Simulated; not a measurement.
## K2S: deformation potentials from a series

```yaml
crystal:
  lattice:
    - [0.00000, 3.69550, 3.69550]
    - [3.69550, 0.00000, 3.69550]
    - [3.69550, 3.69550, 0.00000]
  atoms:
    - { symbol: K, position: [0.25000, 0.25000, 0.25000] }
    - { symbol: K, position: [0.75000, 0.75000, 0.75000] }
    - { symbol: S, position: [0.00000, 0.00000, 0.00000] }
```

Atoms are numbered in the order listed.

The cell is COD entry 1011375, as deposited and not checked against the literature; nothing was relaxed.

Computed with DFT, PBEsol, all-electron LAPW, scalar-relativistic.

Sampling and basis: a Γ-centred 7×7×7 k mesh, Fermi–Dirac smearing of 0.01 eV, basis error target 0.5 meV/atom, no spin polarisation.

The strain is applied along the Cartesian axes of the cell as listed (the other components stay zero). Fractional coordinates are held (clamped ions).

The valence-band top of this crystal doesn't lie at Γ but 0.21 eV above the top filled level there.

Only quantities that a quadratic follows smoothly over the whole series are listed; rougher ones are left out.

| εxx = εyy | direct gap at Γ, from the mean of the top three filled levels (eV) | singlet less doublet of the top filled triplet at Γ (eV) |
| --- | --- | --- |
| -0.0200 | 2.636 | -0.022 |
| 0.0000 | 2.499 | 0.000 |
| 0.0100 | 2.434 | 0.010 |
| 0.0200 | 2.369 | 0.020 |

Problem. Fit the series and give the slopes at zero strain.

Solution. Least-squares fits y = p0 + p1 x + p2 x² to the rows give direct gap at Γ, from the mean of the top three filled levels (eV): p1 = -6.67, p2 = 8; singlet less doublet of the top filled triplet at Γ (eV): p1 = 1.05, p2 = -2.3. Without spin–orbit coupling the singlet lies 3b(εzz − εxx) above the doublet in the usual convention, so the shear deformation potential is b = -0.35 eV.

Problem. One run, at εxx = εyy = -0.0100, is withheld. Predict its row.

Solution. The fits give 2.567, -0.011; the run gave 2.567, -0.011.

Run times: 5 timed runs behind this (inputs of 3 atoms) took 14 to 21 s of wall time each (median 16 s), on one thread of Arm Neoverse V1. Launch command: `dft run input.yaml --threads 1 --pin off --max-ram 4096MiB --backend cpu --events-out ev --progress --plain --runs-dir out`. The hosts were shared with other jobs. The program was a development build.
